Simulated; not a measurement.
# LaHg2: properties at the relaxed cell

One table from this session's results is given with a row withheld; the runs are named, their logs left out.

Computed with an electronic-structure code (DFT PBE, scalar-relativistic, plane waves, PAW, unless a step's input says otherwise).

## The structure to begin with

It takes space group P6/mmm (No. 191, hexagonal). The conventional cell has a = 5.098 Å, b = 5.098 Å, c = 3.589 Å, α = 90.00°, β = 90.00°, γ = 120.00°. La (site symmetry 6/mmm) has 12 Hg at 3.45 Å and 2 La at 3.59 Å as nearest neighbours. Hg (site symmetry -6m2) is surrounded by 3 Hg at 2.94 Å.

Structure file:

```cif
data_structure
_symmetry_space_group_name_H-M 'P6/mmm'
_symmetry_Int_Tables_number 191
_cell_length_a 5.0977
_cell_length_b 5.0977
_cell_length_c 3.5890
_cell_angle_alpha 90.000
_cell_angle_beta 90.000
_cell_angle_gamma 120.000
_cell_volume 80.77
loop_
_atom_site_label
_atom_site_type_symbol
_atom_site_symmetry_multiplicity
_atom_site_Wyckoff_symbol
_atom_site_fract_x
_atom_site_fract_y
_atom_site_fract_z
_atom_site_occupancy
La1 La 1 a 0.00000 0.00000 0.00000 1
Hg1 Hg 2 d 0.33333 0.66667 0.50000 1
```

This cell was relaxed beforehand with the same method: volume 26.92 Å³/atom, gap on the mesh none (metal).

Set-up of the first run:

Input file input.yaml:

```yaml
crystal:
  lattice:
    - [5.0461953167, 0.0, 0.0]
    - [-2.5230976584, 4.3701333367, 0.0]
    - [0.0, 0.0, 3.5527274553]
  atoms:
    - { symbol: La, position: [0.0, 0.0, 0.0] }
    - { symbol: Hg, position: [0.3333333333, 0.6666666667, 0.5] }
    - { symbol: Hg, position: [0.6666666667, 0.3333333333, 0.5] }
basis:
  ecutwfc: 420
kpoints:
  mp_grid: { grid: [12, 12, 12] }
hamiltonian:
  xc: pbe
scf:
  occupations: { method: gaussian, width: 0.1 }
output:
  forces: true
  stress: true
  eigenvalues: true
  write_density: true
  write_potential: true
  elf: true
  volumetric_format: npy
relax:
  adjacent_minimum: "off"
  f_tol: 0.01
  max_steps: 30
  cell: { stress_tol: 0.1, fix: [volume] }
```

Run with:

```sh
$ dft run input.yaml --threads 1 --pin off --max-ram 2560MiB --backend cpu --events-out ev --progress --plain --runs-dir out
```

Among the steps run: The cell scaled to 0.97 of its volume; Point at V/V0 = 1.03; Point at V/V0 = 0.94; The cell scaled to 1.06 of its volume; Point at V/V0 = 0.91; The cell scaled to 1.10 of its volume; Point at V/V0 = 0.88.

One table of the session follows, with a row left open; its other results are not shown here.

It belongs to the step «Energy against volume». 

```
volume (Å³/atom)  energy above the lowest point (meV/atom)  pressure (GPa)
          23.692                                      75.0            8.36
          24.500                                      40.0            5.71
          25.308                                      16.9            3.53
          26.116                                         ?               ?
          26.923                                       0.0            0.00
          27.731                                       3.6           -1.32
          28.539                                      13.0           -2.30
          29.616                                      33.0           -3.55
```

**Question.** Estimate the row for volume (Å³/atom) = 26.116.

Worked estimate for «energy above the lowest point (meV/atom)». A straight line through the neighbours (25.308, 16.9) and (26.923, 0.0) gives 16.9 + (0.0 − 16.9) × (26.116 − 25.308) / (26.923 − 25.308) = 8.4; a parabola fitted to 4 rows on both sides gives 4.0.

As computed: energy above the lowest point (meV/atom): 4.0; pressure (GPa): 1.63. In «energy above the lowest point (meV/atom)» the line misses by +4.4 and the parabola by 0.0.

Wall-clock times with 3 atoms in the input, where recorded: PBE fixed-volume relaxation (7 runs), 29 to 36 s each; PBE cell relaxation, 52 s. They ran on one thread of Intel Xeon 6975P-C (Granite Rapids). This isn't a like-for-like benchmark. The hosts were shared, and the program was a development build.
